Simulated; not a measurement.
Input for the program (plane-wave DFT, PAW):

```yaml
crystal:
  lattice:
    - [5.1353410209, 0.0, 0.0]
    - [-2.5676705105, 4.4473357812, 0.0]
    - [0.0, 0.0, 14.23533773]
  atoms:
    - { symbol: Ti, position: [0.66173259, 0.66127176, 0.25553414] }
    - { symbol: Ti, position: [0.66220765, 0.66213145, 0.92153973] }
    - { symbol: Ti, position: [0.66720047, 0.99473857, 0.41146647] }
    - { symbol: Ti, position: [0.66720047, 0.67246191, 0.58853353] }
    - { symbol: Ti, position: [0.33786855, 0.33779235, 0.07846027] }
    - { symbol: Ti, position: [0.66220765, 7.621e-05, 0.07846027] }
    - { symbol: Ti, position: [0.33786855, 7.621e-05, 0.92153973] }
    - { symbol: Ti, position: [0.99953916, 0.66127176, 0.74446586] }
    - { symbol: Ti, position: [0.00526143, 0.67246191, 0.41146647] }
    - { symbol: Ti, position: [0.99953916, 0.33826741, 0.25553414] }
    - { symbol: Ti, position: [0.33872824, 0.00046084, 0.25553414] }
    - { symbol: Ti, position: [0.00526143, 0.33279953, 0.58853353] }
    - { symbol: Ti, position: [0.66173259, 0.00046084, 0.74446586] }
    - { symbol: Ti, position: [0.99992379, 0.33779235, 0.92153973] }
    - { symbol: Ti, position: [0.99992379, 0.66213145, 0.07846027] }
    - { symbol: Ti, position: [0.33872824, 0.33826741, 0.74446586] }
    - { symbol: Ti, position: [0.32753809, 0.99473857, 0.58853353] }
    - { symbol: Ti, position: [0.32753809, 0.33279953, 0.41146647] }
    - { symbol: O, position: [0.33333333, 0.66666667, 0.1667908] }
    - { symbol: O, position: [0.66666667, 0.33333333, 0.83305533] }
    - { symbol: O, position: [0.66666667, 0.33333333, 0.16694467] }
    - { symbol: O, position: [0.33333333, 0.66666667, 0.8332092] }
    - { symbol: O, position: [0.0, 0.0, 0.5] }
    - { symbol: O, position: [0.33333333, 0.66666667, 0.5] }
basis:
  ecutwfc: 420
kpoints:
  mp_grid: { grid: [12, 12, 4] }
hamiltonian:
  xc: pbesol
scf:
  occupations: { method: gaussian, width: 0.1 }
output:
  forces: true
  stress: true
  eigenvalues: true
  populations: true
  write_density: true
  write_potential: true
  elf: true
  volumetric_format: npy
```

Run as
```bash
dft run input.yaml --threads 4 --pin off --max-ram 10240MiB --backend cpu --events-out ev --progress --plain --runs-dir out
```

Computed with an electronic-structure code, DFT PBEsol, scalar-relativistic, plane waves, PAW.

Part of what the program printed, abridged (iterations and final results):

```
SCF iter   1: F=—  HF=-47915.352996 eV  |F-HF|=—  |Δ(HF+E_count)|=         —  Δρ=1.02e-2  dr2=2.53e-1  ethr=1.77e-3  ⟨swp⟩=6.5  Hψ=41513  notcnv=0
SCF iter   2: F=—  HF=-47915.288466 eV  |F-HF|=—  |Δ(HF+E_count)|=   6.45e-2  Δρ=4.33e-3  dr2=6.07e-2  ethr=1.00e-4  ⟨swp⟩=2.0  Hψ=16204  notcnv=0  defer=993
SCF iter   3: F=—  HF=-47915.273441 eV  |F-HF|=—  |Δ(HF+E_count)|=   1.50e-2  Δρ=1.14e-3  dr2=7.43e-3  ethr=2.41e-5  ⟨swp⟩=2.0  Hψ=11589  notcnv=0  defer=993
SCF iter   4: F=—  HF=-47915.271652 eV  |F-HF|=—  |Δ(HF+E_count)|=   1.79e-3  Δρ=3.53e-4  dr2=6.88e-4  ethr=2.95e-6  ⟨swp⟩=2.0  Hψ=12567  notcnv=0  defer=993
SCF iter   5: F=—  HF=-47915.271476 eV  |F-HF|=—  |Δ(HF+E_count)|=   1.76e-4  Δρ=1.24e-4  dr2=5.93e-5  ethr=2.73e-7  ⟨swp⟩=2.0  Hψ=13253  notcnv=0  defer=993
SCF iter   6: F=—  HF=-47915.271235 eV  |F-HF|=—  |Δ(HF+E_count)|=   2.41e-4  Δρ=3.23e-5  dr2=3.78e-6  ethr=2.35e-8  ⟨swp⟩=2.0  Hψ=13104  notcnv=0  defer=993
SCF iter   7: F=—  HF=-47915.271234 eV  |F-HF|=—  |Δ(HF+E_count)|=   6.70e-7  Δρ=8.14e-6  dr2=1.88e-7  ethr=1.50e-9  ⟨swp⟩=2.0  Hψ=13040  notcnv=0  defer=993
SCF iter   8: F=-47915.271234 eV  HF=-47915.271234 eV  |F-HF|=1.76e-8  |Δ(HF+E_count)|=   3.44e-8  Δρ=2.65e-6  dr2=2.34e-8  ethr=3.97e-11  ⟨swp⟩=15.6  Hψ=63515  notcnv=0
SCF 1 converged in 8 iterations: F = -47915.271234 eV  dr2 = 2.34e-8
SCF converged after 8 iterations
Free energy (F): -47915.271234 eV
Harris-Foulkes:  -47915.271234 eV  (|F-HF|=1.76e-8)
Internal energy: -47915.203253 eV  (E = F + TS)
E sigma→0 (E₀):  -47915.237244 eV
Entropy (-TS):   -0.067981 eV (-2.833 meV/atom)
Fermi energy:    14.269375 eV
--- Per-component energies (eV) ---
  E_band       = -2586.538215
  E_kinetic    = 5963.141901
  E_local      = -15908.669734  (includes V_loc(G=0)·N_el)
  E_nonlocal   = 448.083327
  E_hartree    = 6473.955087
  E_xc         = -2187.573276
  E_vxc        = -2761.773698  (∫ρ·V_xc dr)
  E_paw        = -19314.806046  (= ΣΔE_a)
  E_vpaw       = -3275.239419  (= ΣTr[D̂ρ^β])
  E_aug_tail   = 0.016005  (compensation charges beyond the density's cutoff)
  E_ewald      = -23392.071163
  E_core_change = 2.720645  (= ΣΔE_core)
  E_smearing   = -0.067981  (= −TS)
--- Forces (eV/Å), atoms counted from 1 ---
  atom   1  Ti    -0.05927222    -0.09563325    -0.22957713
  atom   2  Ti    -0.06599443    -0.11196017    -0.24468911
  atom   3  Ti     0.04726090    -0.09850548     0.24007313
  atom   4  Ti    -0.06167780     0.09018188    -0.24007313
  atom   5  Ti     0.06396314     0.11313293     0.24468911
  atom   6  Ti    -0.12995756    -0.00117276     0.24468911
  atom   7  Ti     0.12995756    -0.00117276    -0.24468911
  atom   8  Ti     0.05927222    -0.09563325     0.22957713
  atom   9  Ti     0.06167780     0.09018188     0.24007313
  atom  10  Ti    -0.05318471     0.09914787    -0.22957713
  atom  11  Ti     0.11245693    -0.00351463    -0.22957713
  atom  12  Ti     0.10893870     0.00832361    -0.24007313
  atom  13  Ti    -0.11245693    -0.00351463     0.22957713
  atom  14  Ti    -0.06396314     0.11313293    -0.24468911
  atom  15  Ti     0.06599443    -0.11196017     0.24468911
  atom  16  Ti     0.05318471     0.09914787     0.22957713
  atom  17  Ti    -0.04726090    -0.09850548    -0.24007313
  atom  18  Ti    -0.10893870     0.00832361     0.24007313
  atom  19  O      0.00000000     0.00000000    -0.00814017
  atom  20  O      0.00000000     0.00000000    -0.00412809
  atom  21  O      0.00000000     0.00000000     0.00412809
  atom  22  O      0.00000000     0.00000000     0.00814017
  atom  23  O      0.00000000     0.00000000     0.00000000
  atom  24  O      0.00000000     0.00000000     0.00000000
--- Stress (GPa, compression-positive) ---
       -4.407270       0.000000       0.000000
        0.000000      -4.407270       0.000000
        0.000000       0.000000      -4.681404
  P = ⅓ Tr σ = -4.4986 GPa (-44.986 kbar)
--- Band table (eV; the first three rows and the last of 69) ---
  k-point 0: bands = ["-42.4518", "-42.4260", "-42.4233", "-42.3484", "-42.3429", "-42.3179", "-42.3117", "-42.3117", "-42.3111", "-42.3111", "-42.3078", "-42.3078", "-42.3064", "-42.3064", "-42.3002", "-42.3002", "-42.2999", "-42.2999", "-19.2559", "-19.1026", "-19.0890", "-19.0655", "-19.0233", "-19.0129", "-19.0129", "-19.0027", "-19.0027", "-18.9940", "-18.9434", "-18.9434", "-18.9148", "-18.9148", "-18.9020", "-18.8836", "-18.8682", "-18.8682", "-18.8332", "-18.8267", "-18.8267", "-18.8246", "-18.8012", "-18.7847", "-18.7464", "-18.7464", "-18.7216", "-18.7055", "-18.6792", "-18.6792", "-18.6742", "-18.6296", "-18.6296", "-18.6170", "-18.6170", "-18.6032", "-18.5832", "-18.5832", "-18.5 ...
  k-point 1: bands = ["-42.4498", "-42.4354", "-42.4144", "-42.3564", "-42.3344", "-42.3199", "-42.3117", "-42.3117", "-42.3111", "-42.3111", "-42.3078", "-42.3078", "-42.3064", "-42.3064", "-42.3002", "-42.3002", "-42.2999", "-42.2999", "-19.2448", "-19.1608", "-19.0648", "-19.0392", "-19.0246", "-19.0244", "-19.0176", "-18.9879", "-18.9871", "-18.9833", "-18.9455", "-18.9440", "-18.9028", "-18.9001", "-18.8989", "-18.8850", "-18.8848", "-18.8822", "-18.8703", "-18.8401", "-18.8394", "-18.8139", "-18.8022", "-18.7735", "-18.7331", "-18.7298", "-18.7290", "-18.7006", "-18.6721", "-18.6698", "-18.6683", "-18.6482", "-18.6481", "-18.6296", "-18.6124", "-18.6114", "-18.5920", "-18.5920", "-18.5 ...
  k-point 2: bands = ["-42.4448", "-42.4436", "-42.4096", "-42.3611", "-42.3264", "-42.3249", "-42.3117", "-42.3117", "-42.3112", "-42.3112", "-42.3077", "-42.3077", "-42.3064", "-42.3064", "-42.3001", "-42.3001", "-42.3000", "-42.3000", "-19.2141", "-19.2102", "-19.0600", "-19.0437", "-19.0301", "-19.0301", "-18.9958", "-18.9800", "-18.9800", "-18.9367", "-18.9367", "-18.9335", "-18.9325", "-18.9065", "-18.9065", "-18.9037", "-18.8763", "-18.8708", "-18.8708", "-18.8674", "-18.8674", "-18.8183", "-18.8000", "-18.7560", "-18.7478", "-18.7035", "-18.7035", "-18.7024", "-18.6815", "-18.6815", "-18.6636", "-18.6468", "-18.6402", "-18.6402", "-18.6265", "-18.6265", "-18.5916", "-18.5916", "-18.5 ...
  k-point 68: bands = ["-42.3742", "-42.3712", "-42.3686", "-42.3652", "-42.3605", "-42.3576", "-42.3529", "-42.3489", "-42.3469", "-42.3183", "-42.3166", "-42.3128", "-42.3053", "-42.3033", "-42.3002", "-42.2963", "-42.2948", "-42.2931", "-19.1433", "-19.1234", "-19.1008", "-19.0889", "-19.0524", "-19.0454", "-19.0326", "-19.0097", "-18.9832", "-18.9818", "-18.9624", "-18.9607", "-18.9452", "-18.9323", "-18.9139", "-18.8859", "-18.8748", "-18.8684", "-18.8186", "-18.8167", "-18.7979", "-18.7502", "-18.7440", "-18.7083", "-18.6980", "-18.6868", "-18.6862", "-18.6771", "-18.6643", "-18.6582", "-18.6408", "-18.6335", "-18.6289", "-18.6265", "-18.6114", "-18.6057", "-18.5896", "-18.5841", "-18. ...
--- Löwdin populations: 24 sites ---
  site symbol q [e]
     0     Ti     11.6443
     1     Ti     11.6380
     2     Ti     11.6440
     3     Ti     11.6440
     4     Ti     11.6380
     5     Ti     11.6380
     6     Ti     11.6380
     7     Ti     11.6443
     8     Ti     11.6440
     9     Ti     11.6443
    10     Ti     11.6443
    11     Ti     11.6440
    12     Ti     11.6443
    13     Ti     11.6380
    14     Ti     11.6380
    15     Ti     11.6443
    16     Ti     11.6440
    17     Ti     11.6440
    18      O      6.6676
    19      O      6.6667
    20      O      6.6667
    21      O      6.6676
    22      O      6.6639
    23      O      6.6660
  spilling = 0.009698 (of n_electrons = 252.000000)
```

The calculation finished and met its thresholds.

Time: 3.1 min on 4 threads of Arm Neoverse V1, with other jobs on the host, peak memory 2.9 GiB.

Spin polarisation was left out, and a magnetic state may lie lower.